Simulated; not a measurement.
**Calculated with an electronic-structure code: ZrSi2, settings compared**

The command:

```bash
dft run input.yaml --threads 1 --pin off --max-ram 2560MiB --backend cpu --events-out ev --progress --plain --runs-dir out
```

input.yaml:

```yaml
crystal:
  lattice:
    - [3.760873, 0.0, 0.0]
    - [1.880436, -7.385262, 0.0]
    - [0.0, 0.0, -3.710323]
  atoms:
    - { symbol: Zr, position: [0.106, 0.788, 0.75] }
    - { symbol: Zr, position: [0.894, 0.212, 0.25] }
    - { symbol: Si, position: [0.75, 0.5, 0.75] }
    - { symbol: Si, position: [0.25, 0.5, 0.25] }
    - { symbol: Si, position: [0.355, 0.29, 0.75] }
    - { symbol: Si, position: [0.645, 0.71, 0.25] }
  symmetry: { tolerance: 0.0003 }
kpoints:
  mp_grid: { grid: [5, 5, 5], shift: [0, 0, 0] }
magnetization:
  spin_polarized: false
scf:
  occupations: { method: cold, width: 0.1483 }
hamiltonian:
  pseudopotentials: { kind: paw }
  xc: pbe
basis:
  ecutwfc: 420
output:
  forces: true
  stress: true
  eigenvalues: true
```

Origin of the cell: a database entry, scaled a little.

Output of this run (shortened):

```
Pseudopotentials: kind: paw
Pseudopotential: Zr, paw, valence charge 12, recommended cutoff 420 eV (normal), Zr.paw
Pseudopotential: Si, paw, valence charge 4, recommended cutoff 420 eV (normal), Si.paw
Functional definition: PBE
  exchange = pbe_x(kappa = kappa, mu = beta*pi^2/3)
  correlation = pbe_c(beta = beta)
Crystal: 6 atoms, lattice volume = 103.054 Å³
Basis set: ecut = 420 eV, 2015 PW (Γ), exchange–correlation on 54×108×50 points (8 copies of the dense FFT grid, shifted against one another)
Bands: 26, of which v1, the nominal top of the filled ones, is band 20 counted from 1 (19 counted from 0)
Symmetry: 8 space group operations
Space group: Cmcm (ITA 63), of the structure as read, at distance tolerance 1.4e-3 Å
k-points: 27 of 125
[… 4 lines left out …]
Initial density: superposition of atomic densities (neutral atoms: chi_scale 0, normalization atom), corrected by the library's trained network
Functional: x = pbe(κ = 0.804, μ = 0.219515), c = pbe(β = 0.066725)
SCF iter   1: F=—  HF=-10910.245052 eV  Δρ=5.28e-3  dr2=4.02e-2
SCF iter   2: F=—  HF=-10910.239912 eV  S|Δr|=    0.00e0  Δρ=3.02e-3  dr2=1.08e-2
SCF iter   3: F=—  HF=-10910.238308 eV  S|Δr|=    0.00e0  Δρ=6.15e-4  dr2=5.08e-4
SCF iter   4: F=—  HF=-10910.238291 eV  S|Δr|=    0.00e0  Δρ=1.55e-4  dr2=3.85e-5
SCF iter   5: F=—  HF=-10910.238296 eV  S|Δr|=    0.00e0  Δρ=3.76e-5  dr2=4.11e-6
SCF iter   6: F=—  HF=-10910.238296 eV  S|Δr|=    0.00e0  Δρ=9.82e-6  dr2=4.95e-7
SCF iter   7: F=-10910.238296 eV  HF=-10910.238296 eV  S|Δr|=    0.00e0  Δρ=2.21e-6  dr2=1.60e-8
SCF 1 converged in 7 iterations: F = -10910.238296 eV  dr2 = 1.60e-8
SCF converged after 7 iterations
Stability not checked: this state was not tested for a lower state beside it, because cold or Methfessel-Paxton smearing, or corrected tetrahedra, fill the levels in a way that the test cannot read (fill_not_monotonic; […]
Free energy (F): -10910.238296 eV
Harris-Foulkes:  -10910.238296 eV  (|F-HF|=9.32e-9)
Internal energy: -10910.229438 eV  (E = F + TS)
E sigma→0 (E₀):  -10910.235343 eV
Entropy (-TS):   -0.008858 eV (-1.476 meV/atom)
Fermi energy:    12.292522 eV
--- Per-component energies (eV) ---
  E_band       = -146.331057
  E_kinetic    = 847.339519
  E_local      = -1626.547258  (includes V_loc(G=0)·N_el)
  E_nonlocal   = 262.717529
  E_hartree    = 560.622377
  E_xc         = -552.679070
  E_vxc        = -580.509225  (∫ρ·V_xc dr)
  E_paw        = -7959.088869  (= ΣΔE_a)
  E_vpaw       = -170.574955  (= ΣTr[D̂ρ^β])
  E_aug_tail   = 0.000071  (compensation charges beyond the density's cutoff)
  E_ewald      = -2442.593736
  E_smearing   = -0.008858  (= −TS)
  Σ components = -10910.238296   (vs F -10910.238296, Δ=0.00e0)
--- Forces (eV/Å), atoms counted from 1 ---
  atom   1  Zr    -0.000000    -0.211923     0.000000
  atom   2  Zr     0.000000     0.211923     0.000000
  atom   3  Si     0.000000     0.059385     0.000000
  atom   4  Si    -0.000000    -0.059385     0.000000
  atom   5  Si     0.000000     2.444412     0.000000
  atom   6  Si    -0.000000    -2.444412     0.000000
  max |Σ_I F_I| component: 4.44e-16 eV/Å
--- Stress (GPa, compression-positive) ---
        9.965477      -0.000000       0.000000
       -0.000000       2.092440       0.000000
        0.000000       0.000000       9.903619
  P = ⅓ Tr σ = 7.3205 GPa (73.205 kbar)
```

The same input was run again with these changes:

1. `basis.ecutwfc` 420 → "58.8 Ry"
2. `hamiltonian.hubbard` default → { sites: [{ species: Zr, l: d, u_eff: 1.0 }], double_counting: fll }
3. `magnetization` { spin_polarized: false } → { spin_polarized: true, spin_orbit: true }; `hamiltonian.pseudopotentials` { kind: paw } → { kind: nc }; `scf.max_iter` default → 80; typed moments: none

```
 run            end  SCF iterations  P (GPa)  max force component (eV/Å)  gap on mesh (eV)  moment (μB)  ΔE(σ→0) (meV/atom)
base      converged               7     7.32                       2.444              none            –                   0
   1      converged               7     7.32                       2.444              none            –               -0.38
   2      converged               8     8.17                       2.440              none            –                   –
   3  input refused               0        –                           –                 –            –                   –
```

Energies are compared only where functional, datasets, charge and starting cell are the same.

Caveats of the base run: no moments, though an odd count or open d shells may carry them; the database entry stands far from equilibrium and may be faulty; the k mesh is coarse if the cell is a metal.

The base run took 2.5 s on 1 thread of Intel(R) Xeon(R) 6975P-C (Granite Rapids), with other jobs on the host, peak memory 0.4 GiB, from the program's own first density.
